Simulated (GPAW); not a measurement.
Wanted: an ASE script for a GPAW 26.7.0 run.

| Item | Value |
| --- | --- |
| Task | single point |
| Functional | PBE |
| Potentials or basis | GPAW PAW data sets (gpaw-data 1.2.1) |
| Cutoff | 800 eV |
| Basis | pw |
| k mesh | 8 × 8 × 8 |
| Occupations | fermi-dirac, width 0.05 eV |
| Spin | collinear spin, ferromagnetic start |
| Starting moments | [5.0, 0.0] μB |
| Maxiter | 150 |

DyZn:

```
Dy Zn
1.0
     3.54501    0.00000    0.00000
     0.00000    3.54501    0.00000
     0.00000    0.00000    3.54501
Dy Zn
1 1
Direct
  0.00000 0.00000 0.00000
  0.50000 0.50000 0.50000
```

The cell comes from a database or a generator and needn't be the stable form of this composition.

One way to write it, as run:

run.py

```python
from ase import Atoms
from ase.dft.bandgap import bandgap
from ase.io import write
from ase.units import Bohr, GPa
from gpaw import GPAW, PW
from gpaw.elf import elf_from_dft_calculation

atoms = Atoms(['Dy', 'Zn'],
              cell=[[3.54500656, 0.0, 0.0],
                    [0.0, 3.54500656, 0.0],
                    [0.0, 0.0, 3.54500656]],
              scaled_positions=[[0.0, 0.0, 0.0],
                                [0.5, 0.5, 0.5]],
              pbc=True)
atoms.set_initial_magnetic_moments([5.0, 0.0])

calc = GPAW(mode=PW(800),
            xc='PBE',
            kpts={'size': (8, 8, 8), 'gamma': True},
            occupations={'name': 'fermi-dirac', 'width': 0.05},
            nbands=30,
            convergence={'density': 1e-05, 'energy': 1e-05},
            maxiter=150,
            txt='gpaw.txt')
atoms.calc = calc
energy = atoms.get_potential_energy()
forces = atoms.get_forces()
stress = atoms.get_stress()
calc.write('gs.gpw')
write('result.traj', atoms)
print(f'Energy: {energy:.6f} eV')
print('Forces (eV/A):')
print(forces.round(4))
print('Stress (GPa):', (stress / GPa).round(3))
print('Moments:', calc.get_magnetic_moments().round(3))
print('Fermi level:', round(calc.get_fermi_level(), 4), 'eV')
print(f'Gap: {bandgap(calc)[0]:.4f} eV, direct: {bandgap(calc, direct=True)[0]:.4f} eV')

# fields on the real-space grid
write('density.cube', atoms, data=calc.get_pseudo_density() * Bohr**3)
write('potential.cube', atoms, data=calc.get_electrostatic_potential())
write('spin.cube', atoms, data=(calc.get_pseudo_density(spin=0) - calc.get_pseudo_density(spin=1)) * Bohr**3)
write('elf.cube', atoms, data=elf_from_dft_calculation(calc).data)
```

Potentials or basis: GPAW PAW data sets (gpaw-data 1.2.1), pw.

Launch:

```sh
$ OMP_NUM_THREADS=1 python run.py
```

It gave:

| Property | Result |
| --- | --- |
| Pressure | 2.4 GPa |
| Band gap on the k mesh | none (metal or under the smearing width) |
| Net moment | 4.66 μB per cell |
| Site moments | Dy +4.60; Zn -0.01 μB |

Caveat: one-centre terms of the f shell are cut off; the magnetic or orbital state may not be the lowest; spin-orbit coupling is left out, which moves the levels of the heavy elements; without U or exact exchange the f levels are misplaced, which can close gaps and shift moments and volumes.

It took 2.6 min on 1 thread of Arm Neoverse V1, with other jobs on the host, peak memory 0.28 GiB.
